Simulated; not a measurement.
Crystal: Cu3N.

```
Cu N
1.0
     3.80700    0.00000    0.00000
     0.00000    3.80700    0.00000
     0.00000    0.00000    3.80700
Cu N
3 1
Direct
  0.00000 0.00000 0.50000
  0.00000 0.50000 0.00000
  0.50000 0.00000 0.00000
  0.00000 0.00000 0.00000
```

Base run:

- Program: an electronic-structure code
- Functional: PBE
- Potentials or basis: built-in PAW
- Cutoff: 420 eV (not typed: the program's choice for these potentials)
- k mesh: 7 × 7 × 7
- Occupations: fermi-dirac, width 0.05 eV
- Spin: no spin polarisation

Its results: pressure 1.8 GPa.

After a change of settings the same cell gave: pressure 4.6 GPa. Which change was it?
A. functional from PBE to revPBE
B. functional from PBE to RPBE; occupations from fermi-dirac, width 0.05 eV to gaussian, width 0.05 eV
C. occupations from fermi-dirac, width 0.05 eV to gaussian, width 0.011 eV
D. functional from PBE to PBE0; k mesh from 7 × 7 × 7 to 4 × 4 × 4

A.

revPBE binds less tightly than PBE, so the same cell stands under more pressure.

Caveats: the PAW data sets come from PBE, with cores solved anew for the run's functional, which leaves a small shift of forces and pressure (some runs).

Time and hardware: 13 timed runs behind this (inputs of 4 atoms) took 3 s to 7.3 min of wall time each (median 8.3 s), on 2 threads of Intel Xeon at 2.5 GHz (Skylake/Cascade Lake). For example: RPBE single point, 3 s; PBE0 band structure, 5.5 min. Each time covers all that its run computed. The hosts were shared, and the program was a development build.
